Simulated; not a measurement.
**SiO2: convergence with k mesh**

Input of the first run (k mesh 2 × 2 × 3); the others differ in this setting and in those tied to it:

File input.yaml:

```yaml
crystal:
  lattice:
    - [4.233169, 0.0, 0.0]
    - [0.0, 4.233169, 0.0]
    - [0.0, 0.0, 2.693495]
  atoms:
    - { symbol: Si, position: [0.0, 0.0, 0.0] }
    - { symbol: Si, position: [0.5, 0.5, 0.5] }
    - { symbol: O, position: [0.806839, 0.193161, 0.5] }
    - { symbol: O, position: [0.306839, 0.306839, 0.0] }
    - { symbol: O, position: [0.193161, 0.806839, 0.5] }
    - { symbol: O, position: [0.693161, 0.693161, 0.0] }
hamiltonian:
  xc: pbe
  pseudopotentials: { kind: paw }
kpoints:
  mp_grid: { grid: [2, 2, 3] }
scf:
  occupations: { method: cold, width: 0.1 }
output:
  forces: true
  stress: true
  eigenvalues: true
```

Potentials or basis: built-in PAW.

Command:

```console
$ dft run input.yaml --threads 2 --pin off --max-ram 5632MiB --backend cpu --events-out ev --progress --plain --runs-dir out
```

The cell comes from a database or a generator and needn't be the stable form of this composition.

Hardware: 2 threads of Arm Neoverse V2, with other jobs on the host.

Question: The values tried are 2 × 2 × 3, 3 × 3 × 4, 3 × 3 × 5, 4 × 4 × 6, 5 × 5 × 7, 6 × 6 × 9, 7 × 7 × 11, 9 × 9 × 13, 10 × 10 × 16, loosest first. From which on does the largest force stay within 0.005 eV/Å of the tightest run that finished?

Answer: From 3 × 3 × 4 on.

```csv
k mesh,"energy less the tightest run, at zero smearing (meV/atom)",largest force (eV/Å),gap on the mesh (eV),SCF cycles,CPU time (s),peak memory (GiB)
2 × 2 × 3,19.09,0.027,5.021,6,0.65,0.26
3 × 3 × 4,2.69,0.012,5.030,6,0.79,0.26
3 × 3 × 5,0.53,0.012,5.031,6,0.77,0.26
4 × 4 × 6,0.12,0.012,5.031,6,1.5,0.29
5 × 5 × 7,0.00,0.012,5.032,6,1.5,0.29
6 × 6 × 9,-0.04,0.012,5.032,6,2.7,0.31
7 × 7 × 11,-0.02,0.012,5.032,6,3.2,0.32
9 × 9 × 13,-0.02,0.011,5.032,6,5.3,0.35
10 × 10 × 16,0.00,0.012,5.032,6,9.4,0.41
```

Against the tightest run, the energy stays within 1 meV/atom from 3 × 3 × 5 on; the gap on the mesh stays within 0.01 eV from 3 × 3 × 4 on. Meshes of other sizes hit other points, so gaps and Fermi surfaces needn't settle smoothly. The tightest run that finished is the yardstick and may itself not be fully converged.
